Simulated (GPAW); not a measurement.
A run of GPAW 26.7.0 is set up as follows.

run.py

```python
from ase import Atoms
from ase.filters import FrechetCellFilter
from ase.io import write
from ase.optimize import BFGS
from ase.units import GPa
from gpaw import GPAW, PW, setup_paths

setup_paths.insert(0, '.')

atoms = Atoms(['Zr', 'B', 'B'],
              cell=[[3.17, 0.0, 0.0],
                    [-1.585, 2.74530053, 0.0],
                    [0.0, 0.0, 3.533]],
              scaled_positions=[[0.0, 0.0, 0.0],
                                [0.6666666667, 0.3333333333, 0.5],
                                [0.3333333333, 0.6666666667, 0.5]],
              pbc=True)

calc = GPAW(mode=PW(800),
            xc='PBEsol',
            kpts={'size': (7, 7, 6), 'gamma': True},
            occupations={'name': 'fermi-dirac', 'width': 0.05},
            nbands=20,
            convergence={'density': 1e-05, 'forces': 0.0001},
            maxiter=150,
            txt='gpaw.txt')
atoms.calc = calc
opt = BFGS(FrechetCellFilter(atoms, scalar_pressure=10 * GPa), trajectory='relax.traj', logfile='-')
done = opt.run(fmax=0.02, steps=60)
calc.write('gs.gpw')
write('result.traj', atoms)
print('Converged:', done)
print('Cell:', atoms.cell.cellpar().round(4))
print('Volume:', round(atoms.get_volume(), 4))
print(atoms.get_scaled_positions().round(5))
```

Potentials or basis: PAW data sets generated in the run's folder for this functional, pw.

Launch:

```console
$ gpaw-setup -f PBEsol B Zr
$ OMP_NUM_THREADS=1 python run.py
```

**Question.** What does it give for the relaxed volume?

**Answer.** 9.68 Å³/atom.

**Question.** What does it give for the relaxed cell?

**Answer.** a = 3.117 Å, b = 3.117 Å, c = 3.451 Å, α = 90.00°, β = 90.00°, γ = 120.00°.

Step by step:
```tsv
step	energy change (eV)	largest force (eV/Å)	pressure (GPa)	volume (Å³)
1	0.0000	0.0000	-4.83	30.75
2	-0.0079	0.0000	-1.60	30.33
3	0.0302	0.0000	10.70	28.97
4	0.0257	0.0000	10.02	29.04
5	0.0245	0.0000	9.85	29.05
6	0.0237	0.0000	9.71	29.06
7	0.0247	0.0000	9.87	29.04
```

Caveat: the real-space grid changes only in steps as the cell moves.

Time and hardware: the PBEsol cell relaxation behind this (3 atoms in its input) took 1.9 min of wall time on one thread of Arm Neoverse V1. The host was shared with other jobs, which can slow a run.
